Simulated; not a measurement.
## BaTe (Fm-3m): PBEsol against LDA and r²SCAN

```
CELL_PARAMETERS angstrom
0.00000 3.47140 3.47140
3.47140 0.00000 3.47140
3.47140 3.47140 0.00000
ATOMIC_POSITIONS crystal
Ba 0.00000 0.00000 0.00000
Te 0.50000 0.50000 0.50000
```

This cell (41.83 Å³ an atom) was relaxed by PAW under PBEsol, and each functional gets its own cell relaxed so. Quantity: harmonic phonons by finite displacements (no LO-TO term; negative means unstable), on a 2×2×2 q mesh.

Runs: (1) PBEsol, all-electron LAPW, scalar-relativistic; k mesh 6×6×6, fixed occupations, basis error target 1 meV/atom. (2) LDA, all-electron LAPW, scalar-relativistic; k mesh 6×6×6, fixed occupations, basis error target 0.5 meV/atom. (3) r²SCAN, all-electron LAPW, scalar-relativistic; k mesh 6×6×6, fixed occupations, basis error target 1 meV/atom.

Under PBEsol: highest mode = 114 cm⁻¹, lowest at L = 71.5 cm⁻¹, lowest at X = 40.4 cm⁻¹, highest at Γ = 95.0 cm⁻¹.

Which way does LDA move the volume, and by how much?

a = 6.866 Å, 40.47 Å³ an atom: 3.3 % smaller.

What does LDA give for these quantities?

| quantity | PBEsol | LDA | change |
| --- | --- | --- | --- |
| highest mode | 114 cm⁻¹ | 118 cm⁻¹ | +3 % |
| lowest at L | 71.5 cm⁻¹ | 75.2 cm⁻¹ | +5 % |
| lowest at X | 40.4 cm⁻¹ | 40.8 cm⁻¹ | under 1 % |
| highest at Γ | 95.0 cm⁻¹ | 99.3 cm⁻¹ | +5 % |

Which way does r²SCAN move the volume, and by how much?

a = 7.062 Å, 44.03 Å³ an atom: 5.3 % larger.

What does r²SCAN give for these quantities?

```tsv
quantity	PBEsol	r²SCAN	change
highest mode	114 cm⁻¹	114 cm⁻¹	under 1 %
lowest at L	71.5 cm⁻¹	69.6 cm⁻¹	-3 %
lowest at X	40.4 cm⁻¹	42.6 cm⁻¹	+6 %
highest at Γ	95.0 cm⁻¹	93.4 cm⁻¹	-2 %
```

Wall time of the runs, where recorded: r2SCAN phonon run, 2 min on 2 threads of Intel Xeon Platinum 8488C (Sapphire Rapids); PBEsol phonon run, 2.1 min on 2 threads of Arm Neoverse V2; LDA phonon run, 3 min on 2 threads of Arm Neoverse V1. Launch command: `dft run input.yaml --threads 2 --pin off --max-ram 5120MiB --backend cpu --events-out ev --progress --plain --runs-dir out`. Each time covers all that its run computed. The hosts were shared, so the times are rough. The program was a development build.
